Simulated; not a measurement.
**BeCo: equation of state with PBE**

Crystal: BeCo.

```
Co Be
1.0
     2.60600    0.00000    0.00000
     0.00000    2.60600    0.00000
     0.00000    0.00000    2.60600
Co Be
1 1
Direct
  0.50000 0.50000 0.50000
  0.00000 0.00000 0.00000
```

```json
{"Program": "unnamed code", "Task": "equation of state", "Functional": "PBE", "Potentials or basis": "built-in PAW", "Cutoff": "420 eV", "Density cutoff": "1680 eV", "k mesh": "10 × 10 × 10", "Occupations": "fermi-dirac, width 0.05 eV", "Spin": "collinear spin, ferromagnetic start", "Starting moments": "[2.0, 0.0] μB"}
```

| Property | Result |
| --- | --- |
| Equilibrium volume | 8.72 Å³/atom |
| Bulk modulus | 196 GPa |
| Pressure derivative of the bulk modulus | 4.2 |

Energy against volume, from the lowest point:
| volume (Å³/atom) | energy (meV/atom) |
| --- | --- |
| 8.318 | 12.03 |
| 8.495 | 3.50 |
| 8.672 | 0.00 |
| 8.849 | 1.02 |
| 9.026 | 6.13 |
| 9.203 | 14.89 |
| 9.380 | 26.97 |

All runs of the series together: 23 s on 2 threads of Arm Neoverse N1, with other jobs on the host.
